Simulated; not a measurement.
## NiSb

**What was measured.** A cell as deposited of hexagonal NiSb (space group P6_3/mmc), temperature not stated, from the Crystallography Open Database (1969), has a, c = 3.935, 5.136 Å and 17.22 Å³/atom.

Method: PBE, scalar-relativistic; collinear spin; PAW, 420 eV, 10×10×8 k-mesh, Gaussian smearing of 0.05 eV. The datasets are the program's generated set soft_2.

```yaml
crystal:
  lattice:
    - [3.97105, 0.00000, 0.00000]
    - [-1.98553, 3.43903, 0.00000]
    - [0.00000, 0.00000, 5.16801]
  atoms:
    - { symbol: Ni, position: [0.00000, 0.00000, 0.00000] }
    - { symbol: Ni, position: [0.00000, 0.00000, 0.50000] }
    - { symbol: Sb, position: [0.33333, 0.66667, 0.25000] }
    - { symbol: Sb, position: [0.66667, 0.33333, 0.75000] }
```

The chain of runs began from a cell as deposited in COD, expanded in volume.

Magnetic state: non-magnetic, site spin moments none.

The geometry was relaxed with PBE and stays fixed; the gap of the first row includes a band path, the others are on their meshes. A negative pressure means that the level wants a smaller cell.

| level | k-mesh | gap (eV) | P (GPa) | rough cost (core-min) |
| --- | --- | --- | --- | --- |
| PBE | 10×10×8 | metal | 0.0 | – |
| PBEsol | 10×10×8 | metal | -5.5 | – |
| r²SCAN | 10×10×8, 500 eV | metal | -3.4 | 2.2 |

What do the gap and the pressure become under LDA (10×10×8)?

Gap zero (metallic), pressure -8.8 GPa.

What do the gap and the pressure become under PBE with spin–orbit coupling, moments started along [001] (10×10×8)?

Gap zero (metallic), pressure 0.0 GPa; cost roughly 5 core-minutes.

**Reading the ladder.**

To first order a pressure P at this geometry moves the equilibrium volume by ΔV/V ≈ P/B0, with B0 = 114 GPa from PBE's equation of state: r²SCAN −3.44/114.1 = −3.0 %, about 17.1 Å³/atom; PBEsol −5.49/114.1 = −4.8 %, about 16.8 Å³/atom; LDA −8.76/114.1 = −7.7 %, about 16.3 Å³/atom (from 17.64). These are estimates, not relaxations, and those over 6 % overshoot where the cell shrinks, since it stiffens.

The database's cell has 17.22 Å³/atom; among these estimates r²SCAN comes closest.

The pressures rise from LDA over PBEsol to PBE. The gradient terms favour an uneven density and so weaken the binding; PBEsol's are smaller than PBE's, and LDA has none.

**Against experiment.** PBE gives 3.971, 5.168 Å and 17.64 Å³/atom, +2.5 % in volume (+0.8 % in length) from the database's cell. PBE usually overestimates volumes by a few per cent.

Pressures are a third of the stress tensor's trace; costs are rough, on shared cores (Arm Neoverse V2).
